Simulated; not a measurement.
## BrCl at several levels of theory

Method: DFT PBE, plane waves, PAW. The atoms stay where they are, in a cell that isn't relaxed at these levels; pressure is positive in compression. “Off” is scalar-relativistic.

```xyz
4
Lattice="4.0255 -2.5151 0.0000 4.0255 2.5151 0.0000 0.0000 0.0000 7.8211" Properties=species:S:1:pos:R:3 pbc="T T T"
Br    4.0255   -2.4842    2.9210
Br    4.0255    2.4842    6.8316
Cl    4.0255    1.0940    4.9001
Cl    4.0255   -1.0940    0.9896
```

| Property | Result |
| --- | --- |
| plane-wave cutoff | 420 eV |
| Γ-centred k-mesh | 6×6×4 |
| occupation rule | Gaussian smearing, 0.02 eV |

| spin–orbit coupling | gap on mesh (eV) | P (GPa) | largest force (eV/Å) |
| --- | --- | --- | --- |
| off | 1.80 | 0.0 | 0.056 |

What do the runs give for on?

They give:

| spin–orbit coupling | gap on mesh (eV) | P (GPa) | largest force (eV/Å) |
| --- | --- | --- | --- |
| on | 1.80 | 0.0 | 0.042 |

Wall-clock times with 4 atoms in the input: PBE single point, 6.1 s; PBE single point with spin-orbit coupling, 34 s. They ran on 2 threads (processor not recorded). This isn't a like-for-like benchmark. The program was a development build.
